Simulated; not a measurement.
**Ga: relaxation of cell and atoms with BLYP**

Crystal: Ga.

```
Ga
1.0
    -1.38440    1.38440    2.31122
     1.38440   -1.38440    2.31122
     1.38440    1.38440   -2.31122
Ga
1
Direct
  0.00000 0.00000 0.00000
```

This isn't the form of Ga at room conditions, which is orthorhombic.

```json
{
  "Program": "unnamed code",
  "Task": "relaxation of cell and atoms",
  "Functional": "BLYP",
  "Potentials or basis": "built-in PAW",
  "Cutoff": "420 eV (not typed: the program's choice for these potentials)",
  "k mesh": "13 × 13 × 13",
  "Occupations": "fermi-dirac, width 0.05 eV",
  "Spin": "no spin polarisation"
}
```

| Property | Result |
| --- | --- |
| Relaxed volume | 21.59 Å³/atom |
| Relaxed cell | a = 3.184 Å, b = 3.184 Å, c = 3.184 Å, α = 123.24°, β = 123.24°, γ = 84.47° |
| Space group after relaxing (to 0.05 Å) | I4/mmm (No. 139) |
| Energy gained by relaxing | 101.4 meV/atom |
| Ionic steps | 14 |
| Pressure after relaxing | 0.0 GPa |
| Band gap on the k mesh | none (metal or under the smearing width) |

The path:
| step | energy change (eV) | largest force (eV/Å) | volume (Å³) |
| --- | --- | --- | --- |
| 1 | 0.0000 | 0.0000 | 17.72 |
| 2 | -0.0815 | 0.0000 | 19.90 |
| 3 | -0.0967 | 0.0000 | 21.17 |
| 4 | -0.0979 | 0.0000 | 21.63 |
| 5 | -0.0980 | 0.0000 | 21.61 |
| 6 | -0.0980 | 0.0000 | 21.59 |
| 7 | -0.0995 | 0.0000 | 21.59 |
| 8 | -0.0995 | 0.0000 | 21.66 |
| 9 | -0.0995 | 0.0000 | 21.68 |
| 10 | -0.1005 | 0.0000 | 21.85 |
| 11 | -0.1007 | 0.0000 | 21.53 |
| 12 | -0.1014 | 0.0000 | 21.57 |
| 13 | -0.1014 | 0.0000 | 21.59 |
| 14 | -0.1014 | 0.0000 | 21.59 |

Final structure:
```
Ga
1.0
    -1.51312    1.51312    2.35712
     1.51312   -1.51312    2.35712
     1.51312    1.51312   -2.35712
Ga
1
Direct
  0.00000 0.00000 0.00000
```

Levels at points of the mesh, in eV from the Fermi level:
```csv
k point,band 3,band 4,band 5,band 6,band 7,band 8,band 9,band 10
"(0.00, 0.00, 0.00)",-14.86,-14.84,-14.76,-10.02,10.51,10.58,10.58,14.67
```

Wall time 20 s on 2 threads of Arm Neoverse V2, with other jobs on the host, peak memory 0.34 GiB.

Caveat: the volume moved by over 15 %; the plane-wave basis is chosen anew once the cell has moved, so the energies of steps on either side of that aren't comparable; the PAW data sets come from PBE, with cores solved anew for the run's functional, which leaves a small shift of forces and pressure.
